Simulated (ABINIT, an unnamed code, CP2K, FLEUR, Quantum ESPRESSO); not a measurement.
**The band gap of ZrS2**

**What was measured.** The band gap of ZrS2 (P-3m1) is reported as 1.68 eV (arxiv:2210.12074). The runs below try to reproduce it.

Symmetry: P-3m1, No. 164, trigonal system. The conventional cell has a = 3.691 Å, b = 3.691 Å, c = 6.041 Å, α = 90.00°, β = 90.00°, γ = 120.00°. Zr (site symmetry -3m) is surrounded by 6 S at 2.57 Å. Around S (site symmetry 3m) lie 3 Zr at 2.57 Å.

```csv
rung,level,program and potentials,cutoff (eV),k mesh,task,spin,core time,chip,band gap (eV),miss (eV),notes
GGA,PBE,"unnamed code, unnamed-code PAW (files of its older set among them)",580,8 × 8 × 5,band structure,off,10 s,Arm Neoverse V2,1.03,-0.65,from the band path
GGA,PBEsol,"ABINIT, JTH PAW PBE v2.0",544,6 × 6 × 4,single point,off,-,Intel Xeon Platinum 8488C Sapphire Rapids,1.00,-0.68,potentials made for PBE; mesh may miss the edge
GGA,PBE,"CP2K, GTH_SOC_POTENTIALS Zr GTH-PBE-q12, S GTH-PBE-q6; TZVP-MOLOPT-PBE-GTH basis",-,8 × 8 × 5,band structure,"SOC, no magnetisation",-,Arm Neoverse V2,1.00,-0.68,atomic basis; SOC added after the SCF; from the band path
GGA,PBE,"Quantum ESPRESSO, PseudoDojo 0.4.1 SR PBE standard",898,8 × 8 × 5,band structure,off,-,Intel Xeon Platinum 8488C Sapphire Rapids,1.03,-0.65,from the band path
GGA,revPBE,"ABINIT, JTH PAW PBE v2.0",544,8 × 8 × 5,band structure,off,-,Intel Xeon Platinum 8488C Sapphire Rapids,1.07,-0.61,potentials made for PBE; from the band path
GGA,BP86,"ABINIT, JTH PAW PBE v2.0",544,8 × 8 × 5,band structure,off,-,Intel Xeon Platinum 8488C Sapphire Rapids,1.02,-0.66,potentials made for PBE; from the band path
GGA,RPBE,"FLEUR, all-electron, FLAPW",-,8 × 8 × 5,band structure,off,-,Intel Xeon 6975P-C Granite Rapids,1.21,-0.47,"from the band path; far from this level's other runs, cause not traced"
```

Times are single runs on shared hosts, so they are rough; meshes, cutoffs and the tasks' sizes weigh on the time. Gaps are the least found on the k mesh or the band path, and a mesh can miss the band edges. Meshes differ between rows, which moves values too. All levels ran on this one cell, unrelaxed unless noted. Meshes are those of the run's cell of 3 atoms unless a note names another. Misses use the values as printed. Runs on faulty files, with rough fits or with known faults for this quantity aren't shown.

By rung: GGA 1.00 to 1.21; GGA with SOC in atomic bases 1.00 (eV). Measured: 1.68 eV (arxiv:2210.12074). Closest, coarse meshes and atomic bases left aside, is RPBE (-0.47 eV), and PBE misses by -0.65 eV on plain settings. LDA and GGA gaps fall short mostly because these functionals lack the derivative discontinuity; the runs are for a static lattice, while measurements hold temperature and zero-point motion.

Every run underestimates the gap of ZrS2, and apart from the RPBE run the values lie between 1.00 and 1.07 eV. This narrow spread fits the bonding: in a formally d0 Zr(IV) sulfide the gap separates mainly S 3p valence states from empty Zr 4d states, and gradient corrections of similar form shift both edges by nearly the same amount at fixed geometry. Changing the GGA therefore does little to correct the p–d charge-transfer energy.

The RPBE value is weak evidence for a better functional. Its exchange is built much like that of revPBE, which gives only 1.07 eV, so the difference probably owes more to the setup than to the physics. The two PBE runs without spin-orbit coupling agree at 1.03 eV. If the measured value is an optical onset, electron–hole binding would place the quasiparticle gap higher still, and the true shortfall would be larger than listed.

Quantum ESPRESSO was version 7.5.
